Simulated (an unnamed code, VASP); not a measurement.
# One calculation of LiH2N, two programs

```
CELL_PARAMETERS angstrom
0.00000 3.45443 5.36336
3.42590 0.00000 5.36336
3.42590 3.45443 0.00000
ATOMIC_POSITIONS crystal
Li 0.61793 0.61793 0.38207
Li 0.38207 0.38207 0.61793
Li 0.63207 0.63207 0.86793
Li 0.86793 0.86793 0.63207
H 0.68912 0.22598 0.96551
H 0.22598 0.68912 0.11939
H 0.11939 0.96551 0.22598
H 0.96551 0.11939 0.68912
H 0.56088 0.02402 0.28449
H 0.02402 0.56088 0.13061
H 0.13061 0.28449 0.02402
H 0.28449 0.13061 0.56088
N 0.73383 0.26617 0.73383
N 0.26617 0.73383 0.26617
N 0.51617 0.98383 0.51617
N 0.98383 0.51617 0.98383
```

Alike in both runs: functional PBE; k mesh 6 × 6 × 6; occupations fermi-dirac, width 0.02 eV; no spin polarisation.

The unnamed code relaxed the structure, and its values are those at the end. VASP's run is a single point on that final structure, the one shown.

|  | VASP | unnamed code |
| --- | --- | --- |
| version | VASP 6.6.1 | unnamed code |
| potentials or method | VASP PAW PBE potentials, release 64 (Li_sv, H, N) | plane-wave PAW, scalar-relativistic |
| plane-wave cutoff (eV) | 520 | 420 |
| valence electrons in the cell | 40 | 40 |

```tsv
	VASP	unnamed code	unnamed code less VASP
gap on the k mesh at the Fermi level (eV)	3.36	3.36	-0.002
rms of the force components (eV/Å)	0.009	0.002	-0.0071
```

The unnamed code warned: «stress_scf_threshold_loose».

 A k mesh can miss the band edges.

How long it took:

|  | unnamed code | VASP |
| --- | --- | --- |
| wall time | 48 s | not given |
| run on | 1 thread | 1 core |
| processor | Arm Neoverse V2 | Intel Xeon Platinum 8375C (Ice Lake) |
| launch command | `dft run input.yaml --threads 1 --pin off --max-ram 2560MiB --backend cpu --events-out ev --progress --plain --runs-dir out` | `mpirun -np 1 vasp_std > vasp.out` |

Each time is that of a single run on a shared host, so it is rough. The unnamed code's time covers its whole relaxation, of 6 steps. The unnamed code was a development build.
